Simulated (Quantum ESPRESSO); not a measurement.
ScF3 under changes of volume

One of the cells (16.150 Å³/atom); the others are scaled copies at fixed shape and fractional positions:

```xyz
4
Lattice="4.0125 0.0000 0.0000 0.0000 4.0125 0.0000 0.0000 0.0000 4.0125" Properties=species:S:1:pos:R:3 pbc="T T T"
Sc    0.0000    0.0000    0.0000
F     0.0000    0.0000    2.0062
F     0.0000    2.0062    0.0000
F     2.0062    0.0000    0.0000
```

- Program: Quantum ESPRESSO 7.5
- Functional: PBE
- Potentials or basis: SSSP 1.3 efficiency PBE
- Cutoff: 816 eV
- Density cutoff: 5987 eV
- k mesh: 7 × 7 × 7
- Occupations: fermi-dirac, width 0.05 eV
- Spin: no spin polarisation

```csv
volume (Å³/atom),energy over the lowest point (meV/atom),pressure (GPa),gap on the mesh (eV)
15.181,?,?,?
15.504,34.89,8.9,6.61
15.827,19.44,6.4,6.51
16.150,8.78,4.2,6.40
16.473,2.44,2.1,6.30
16.796,0.00,0.3,6.20
17.119,1.06,-1.4,6.10
```

Q: What does the run at 15.181 Å³/atom give?

A: Energy over the lowest point 55.66 meV/atom; pressure 11.7 GPa; gap on the mesh 6.72 eV.

Worked out: A Birch-Murnaghan fit of order 3 (a polynomial in V^(-2/3)) to the other rows has its minimum at 16.85 Å³/atom with B0 = V·E''(V) = 89 GPa and B' = 4.4. It gives 55.67 meV/atom at 15.181 Å³/atom, against the run's 55.66, and -dE/dV = 11.7 GPa, against 11.7. A straight line through the other rows of the gap, of slope -5.16 eV per unit of ln V, extrapolates to 6.72 eV, against the run's 6.72.

Energies are extrapolated to zero smearing.

Caveats: an odd mesh through Γ misses points on the zone boundary, where band edges often lie.

Run times: 7 timed runs behind this (PBE single point; inputs of 4 atoms) needed 22 to 27 s of wall time each (median 24 s), on one thread of Intel Xeon at 2.7 GHz. Launch command: `OMP_NUM_THREADS=1 pw.x -in pw.in > pw.out`. The hosts were shared with other jobs.
